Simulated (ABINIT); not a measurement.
## Cu3Pd in ABINIT: the effect of functional

Cu3Pd:

```xyz
4
Lattice="3.6900 0.0000 0.0000 0.0000 3.6900 0.0000 0.0000 0.0000 3.6900" Properties=species:S:1:pos:R:3 pbc="T T T"
Pd    0.0000    0.0000    0.0000
Cu    1.8450    1.8450    0.0000
Cu    1.8450    0.0000    1.8450
Cu    0.0000    1.8450    1.8450
```

Alike in all runs:

```yaml
Program: ABINIT 10.8.3 (patched build)
Task: band structure
Potentials_or_basis: JTH PAW PBE v2.0
Cutoff: 844 eV
k_mesh: 7 × 7 × 7
Occupations: fermi-dirac, width 0.05 eV
Spin: no spin polarisation
```

Question: One run gave: pressure 13.0 GPa. Which functional did it use?
A. PBEsol
B. LDA
C. BLYP
D. AM05

Answer: C.

```tsv
functional	pressure (GPa)
LDA	-10.2
PBEsol	-4.9
BLYP	13.0
AM05	-5.3
```

Caveats: the PAW data sets were made with another functional, which shifts forces and pressure a little.

Timing: 4 timed runs behind this (inputs of 4 atoms) needed 7.1 to 8.3 min of wall time each, on one thread of Arm Neoverse V2. The hosts were shared with other jobs, which can slow a run.
